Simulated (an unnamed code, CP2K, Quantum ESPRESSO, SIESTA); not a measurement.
One calculation of SiO2, 4 ways

```
Si O
1.0
     4.23317    0.00000    0.00000
     0.00000    4.23317    0.00000
     0.00000    0.00000    2.69349
Si O
2 4
Direct
  0.00000 0.00000 0.00000
  0.50000 0.50000 0.50000
  0.80684 0.19316 0.50000
  0.30684 0.30684 0.00000
  0.19316 0.80684 0.50000
  0.69316 0.69316 0.00000
```

The cell comes from a database or a generator and needn't be the stable form of this composition.

Alike in all runs: task band structure; functional PBE; k mesh 6 × 6 × 10; occupations fermi-dirac, width 0.05 eV; no spin polarisation; no spin-orbit coupling. Pressure is positive in compression and, in plane waves, holds the error of the finite cutoff. Gaps are the smaller of the mesh's and the band path's.

```tsv
program and potentials	plane-wave cutoff (eV)	notes	band gap (eV)	pressure (GPa)
unnamed code, all-electron LAPW, scalar-relativistic	-	-	?	?
Quantum ESPRESSO, SSSP 1.3 efficiency PBE	748	-	5.04	0.14
CP2K, POTENTIAL_UZH Si GTH-PBE-q4, O GTH-PBE-q6; DZVP-MOLOPT-PBE-GTH basis	-	atomic basis	4.92	0.73
SIESTA, files PseudoDojo sr-pbe-0.4.1-standard, DZP (energy shift 0.003 Ry)	-	atomic basis	4.94	2.45
```

Problem. Estimate from the other rows what the run with the unnamed code, all-electron LAPW, scalar-relativistic gave.

Solution. Band gap 5.04 eV; pressure -0.10 GPa. The other rows, which needn't bracket it: band gap 4.92 to 5.04; pressure 0.14 to 2.45.

Wall times with 6 atoms in the input: PBE band structure in the unnamed code, 14 s on 4 threads. Each time covers all that its run computed. The hosts were shared, so the times are rough. The unnamed code was a development build. Quantum ESPRESSO was version 7.5.
